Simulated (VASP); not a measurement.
# SbPt (P6_3/mmc) in VASP: a series of runs

Runs on SbPt. Level: r2SCAN. Tasks: single point.

Program: VASP 6.6.1. These are calculated values, not measurements. Logs are shortened: lines on timing, memory, paths and dates and some standing lists are left out, and cuts for length are marked.

### Step 1. The structure

It takes space group P6_3/mmc (No. 194, hexagonal). The conventional cell has a = 4.120 Å, b = 4.120 Å, c = 5.470 Å, α = 90.00°, β = 90.00°, γ = 120.00°. Pt (site symmetry -3m) is surrounded by 2 Pt at 2.73 Å and 6 Sb at 2.74 Å. Sb (site symmetry -6m2) is surrounded by 6 Pt at 2.74 Å.

### Step 2. Single point, r2SCAN

Contents of INCAR:

```
SYSTEM = SbPt
PREC     = Accurate       ! precision mode
ENCUT    = 520            ! plane-wave cutoff, eV
EDIFF    = 1E-6           ! SCF threshold, eV
ISMEAR   = -1             ! smearing method
SIGMA    = 0.15           ! smearing width, eV
LREAL    = .FALSE.        ! projectors in reciprocal space
LASPH    = .TRUE.         ! aspherical terms in the spheres
NELM     = 100            ! most SCF steps
ALGO     = Normal         ! electronic algorithm
ISIF     = 2              ! what is computed and relaxed
LWAVE    = .FALSE.        ! write WAVECAR
LCHARG   = .FALSE.        ! write CHGCAR
METAGGA  = R2SCAN         ! meta-GGA
LMIXTAU  = .TRUE.       
NBANDS   = 23             ! bands
ADDGRID  = .FALSE.
```

Contents of KPOINTS:

```
regular mesh
0
G
  4 4 3
  0 0 0
```

Contents of POSCAR:

```
SbPt
1.0
    4.1200000000      0.0000000000      0.0000000000
   -2.0600000000      3.5680246636      0.0000000000
    0.0000000000      0.0000000000      5.4700000000
Pt Sb
2 2
Direct
    0.0000000000      0.0000000000      0.5000000000
    0.0000000000      0.0000000000      0.0000000000
    0.6666666667      0.3333333333      0.7500000000
    0.3333333333      0.6666666667      0.2500000000
```

Potentials or basis: VASP PAW PBE potentials, release 64 (Pt, Sb).

The run is started by

```
$ cat potpaw_PBE.64/Pt/POTCAR potpaw_PBE.64/Sb/POTCAR > POTCAR
$ mpirun -np 1 vasp_std > vasp.out
```

OUTCAR:

```text
SYSTEM = SbPt
   PREC = Accurate
   ENCUT = 520
   EDIFF = 1E-6
   ISMEAR = -1
   LREAL = .FALSE.
   LASPH = .TRUE.
   NELM = 100
   ISIF = 2
   METAGGA = R2SCAN

 Found      8 irreducible k-points:

 Following reciprocal coordinates:
            Coordinates               Weight
  0.000000  0.000000  0.000000      1.000000
  0.250000  0.000000  0.000000      6.000000
  0.500000  0.000000  0.000000      3.000000
  0.250000  0.250000  0.000000      6.000000
  0.000000  0.000000  0.333333      2.000000
  0.250000  0.000000  0.333333     12.000000
   k-points           NKPTS =      8   k-points in BZ     NKDIM =      8   number of bands    NBANDS=     23
   number of dos      NEDOS =    301   number of ions     NIONS =      4
   total plane-waves  NPLWV =  43008
   dimension x,y,z NGX =    32 NGY =   32 NGZ =   42
   dimension x,y,z NGXF=    64 NGYF=   64 NGZF=   84
   ions per type =               2   2
   NGX,Y,Z   is equivalent  to a cutoff of  12.91, 12.91, 12.76 a.u.
   NGXF,Y,Z  is equivalent  to a cutoff of  25.82, 25.82, 25.53 a.u.
 SYSTEM =  SbPt
   PREC   = accura    normal or accurate (medium, high low for compatibility)
   ISTART =      0    job   : 0-new  1-cont  2-samecut
   ICHARG =      2    charge: 1-file 2-atom 10-const
   ISPIN  =      1    spin polarized calculation?
   LNONCOLLINEAR =      F non collinear calculations
   LSORBIT =      F    spin-orbit coupling
   LASPH  =      T    aspherical Exc in radial PAW
   ENCUT  =  520.0 eV  38.22 Ry    6.18 a.u.   7.66  7.66 10.17*2*pi/ulx,y,z
   NELM   =    100;   NELMIN=  2; NELMDL= -5     # of ELM steps
   EDIFF  = 0.1E-05   stopping-criterion for ELM
   LREAL  =      F    real-space projection
   EDIFFG = 0.1E-04   stopping-criterion for IOM
   NSW    =      0    number of steps for IOM
   IBRION =     -1    ionic relax: 0-MD 1-quasi-New 2-CG
   NFREE  =      0    steps in history (QN), initial steepest desc. (CG)
   ISIF   =      2    stress and relaxation
   ISYM   =      2    0-nonsym 1-usesym 2-fastsym
   POTIM  = 0.5000    time-step for ionic-motion
   TEBEG  =    0.0;   TEEND  =   0.0 temperature during run
   PSTRESS=    0.0 pullay stress
   NELECT =      30.0000    total number of electrons
   NUPDOWN=      -1.0000    fix difference up-down
   EMIN   =  10.00;   EMAX   =-10.00  energy-range for DOS
   EFERMI =   0.00;   METHOD = LEGACY
   ISMEAR =    -1;   SIGMA  =   0.15  broadening in eV -4-tet -1-fermi 0-gaus
   EFERMI_NEDOS =   21; number of points for ismear=-14 and -15
   IALGO  =     38    algorithm
   IMIX   =      4    mixing-type and parameters
     AMIX     =   0.40;   BMIX     =  1.00
     AMIX_MAG =   1.60;   BMIX_MAG =  1.00
  volume/ion in A,a.u.               =      20.10       135.66
  Fermi-wavevector in a.u.,A,eV,Ry     =   1.178540  2.227118 18.897912  1.388957
  Thomas-Fermi vector in A             =   2.314867
   LORBIT       =      0    0 simple, 1 ext, 2 COOP (PROOUT), +10 PAW based schemes
   METAGGA = R2SCAN    functional components
   LHFCALC =     F    Hartree Fock is set to
   AEXX    =    0.0000 exact exchange contribution
   IVDW    =     0    specifies the selected vdW correction
   LEPSILON=     F    determine dielectric tensor
   LRPA    =     F    only Hartree local field effects (RPA)
 non-spin polarized calculation
  energy-cutoff  :      520.00
  volume of cell :       80.41
 maximum number of plane-waves:      2211
 NGX is ok and might be reduce to    32
   NGX = 15   NGY = 15   NGZ = 21

 number of electron      29.9999998 magnetization

 Free energy of the ion-electron system (eV)
  ---------------------------------------------------
  ext. energy  EPLUGINS =         0.00000000
  ---------------------------------------------------
  free energy    TOTEN  =      -156.15556748 eV

  energy without entropy =     -155.99786657  energy(sigma->0) =     -156.07671702

 E-fermi :  10.1265     XC(G=0): -12.2791

 val. band max:       10.0894284790   @ k =   0.0000   0.0000   0.0000
 cond. band min:      10.2198229203   @ k =   0.2500   0.0000   0.0000
 fundamental gap:      0.1303944412
 Fermi energy:        10.1264774499

 k-point     1 :       0.0000    0.0000    0.0000
  band No.  band energies     occupation
      1      -3.3480      2.00000
      2       0.8954      2.00000
      3       2.7357      2.00000
      4       3.8070      2.00000
      5       3.8070      2.00000
      6       3.9829      2.00000
[... 15 lines left out ...]
     22      15.8312      0.00000
     23      18.5320      0.00000

 k-point     2 :       0.2500    0.0000    0.0000
  band No.  band energies     occupation
      1      -2.5551      2.00000
      2       0.2208      2.00000
      3       3.6500      2.00000
      4       3.6620      2.00000
      5       3.9370      2.00000
      6       4.6689      2.00000
[... 15 lines left out ...]
     22      16.6251      0.00000
     23      17.3848      0.00000

 k-point     3 :       0.5000    0.0000    0.0000
  band No.  band energies     occupation
      1      -0.9393      2.00000
      2      -0.6056      2.00000
      3       2.1371      2.00000
      4       3.9173      2.00000
      5       4.3299      2.00000
      6       4.7025      2.00000
[... 15 lines left out ...]
     22      15.9618      0.00000
     23      20.4451      0.00000

 k-point     4 :       0.2500    0.2500    0.0000
  band No.  band energies     occupation
      1      -1.2107      2.00000
      2      -0.2837      2.00000
      3       2.4944      2.00000
      4       3.8240      2.00000
      5       4.0710      2.00000
      6       5.0844      2.00000
[... 15 lines left out ...]
     22      18.1873      0.00000
     23      19.6181      0.00000

 k-point     5 :       0.0000    0.0000    0.3333
  band No.  band energies     occupation
      1      -2.7341      2.00000
      2      -1.0168      2.00000
      3       4.2992      2.00000
      4       4.2992      2.00000
      5       4.7599      2.00000
      6       4.8651      2.00000
[... 15 lines left out ...]
     22      16.2278      0.00000
     23      17.2750      0.00000

 k-point     6 :       0.2500    0.0000    0.3333
  band No.  band energies     occupation
      1      -2.0137      2.00000
      2      -0.6755      2.00000
      3       3.5228      2.00000
      4       4.1097      2.00000
      5       4.4010      2.00000
      6       4.8403      2.00000
[... 15 lines left out ...]
     22      17.9376      0.00000
     23      18.7069      0.00000

 [... further k-points ...]

------------------------ aborting loop because EDIFF is reached ----------------------------------------

  FORCE on cell =-STRESS in cart. coord.  units (eV):
  Direction    XX          YY          ZZ          XY          YZ          ZX
  --------------------------------------------------------------------------------------
  -------------------------------------------------------------------------------------
  Total        3.3455831      3.3455831      3.0410668      0.0000000      0.0000000      0.0000000
  in kB       66.6607216     66.6607216     60.5932358      0.0000000      0.0000000      0.0000000
  external PRESSURE =      64.6382263 kB  Pullay stress =       0.0000000 kB

 VOLUME and BASIS-vectors are now :
 -----------------------------------------------------------------------------
  energy-cutoff  :      520.00
  volume of cell :       80.41
      direct lattice vectors                 reciprocal lattice vectors
     4.120000000  0.000000000  0.000000000     0.242718447  0.140133560  0.000000000
    -2.060000000  3.568024664  0.000000000     0.000000000  0.280267121  0.000000000
     0.000000000  0.000000000  5.470000000     0.000000000  0.000000000  0.182815356

 POSITION                                       TOTAL-FORCE (eV/Angst)
 -----------------------------------------------------------------------------------
      0.00000      0.00000      2.73500         0.000000      0.000000      0.000000
      0.00000      0.00000      0.00000         0.000000      0.000000      0.000000
      2.06000      1.18934      4.10250        -0.000000      0.000000     -0.000000
     -0.00000      2.37868      1.36750         0.000000     -0.000000      0.000000
 -----------------------------------------------------------------------------------
    total drift:                                0.000000     -0.000000      0.000000

  FREE ENERGIE OF THE ION-ELECTRON SYSTEM (eV)
  ---------------------------------------------------
  free  energy   TOTEN  =      -156.1555674788 eV

  energy  without entropy=     -155.9978665698  energy(sigma->0) =     -156.07671702
```

Run time: 50 s. Hardware: 1 thread of Intel Xeon Platinum 8488C (Sapphire Rapids), shared host; peak memory 0.21 GiB.

The run converged, but some of its settings lie outside the range that counts as converged, so its numbers aren't taken as properties of the crystal.

What came out:

```yaml
Free_energy: -156.1556 eV
Pressure: 6.5 GPa
Band_gap_on_the_k_mesh: none (metal or under the smearing width)
```

Caveat: the k mesh is coarse (spacing up to 0.44 Å⁻¹), so the values aren't converged; the PAW data sets were made with another functional, which shifts forces and pressure a little.

### Step 3. Single point, r2SCAN

INCAR is that of step 2.

KPOINTS is that of step 2.

Contents of POSCAR:

```
SbPt
1.0
    4.1200000000      0.0000000000      0.0000000000
   -2.0600000000      3.5680246636      0.0000000000
    0.0000000000      0.0000000000      5.4700000000
Pt Sb
2 2
Direct
    0.0130060000     -0.0119710000      0.5014810000
    0.0149840000     -0.0017310000     -0.0069950000
    0.6851590000      0.3542650000      0.7302460000
    0.2843430000      0.6487270000      0.2464250000
```

Potentials or basis: VASP PAW PBE potentials, release 64 (Pt, Sb).

The run is started by

```
$ cat potpaw_PBE.64/Pt/POTCAR potpaw_PBE.64/Sb/POTCAR > POTCAR
$ mpirun -np 1 vasp_std > vasp.out
```

Run time: 2.3 min. Hardware: 1 thread of Intel Xeon Platinum 8488C (Sapphire Rapids), shared host; peak memory 0.23 GiB.

The run converged, but some of its settings lie outside the range that counts as converged, so its numbers aren't taken as properties of the crystal.

Results:

- Free energy: -155.8623 eV
- Pressure: 9.0 GPa
- Largest force: 1.681 eV/Å
- Band gap on the k mesh: none (metal or under the smearing width)

Caveat: the k mesh is coarse (spacing up to 0.44 Å⁻¹), so the values aren't converged; the PAW data sets were made with another functional, which shifts forces and pressure a little.

### Step 4. The reference run

An earlier run on the cell as given: functional PBE; potentials or basis VASP PAW PBE potentials, release 64 (Pt, Sb); cutoff 520 eV; k mesh 8 × 8 × 5; occupations fermi-dirac, width 0.05 eV; no spin polarisation.

- Pressure: 9.2 GPa
- Band gap on the k mesh: none (metal or under the smearing width)
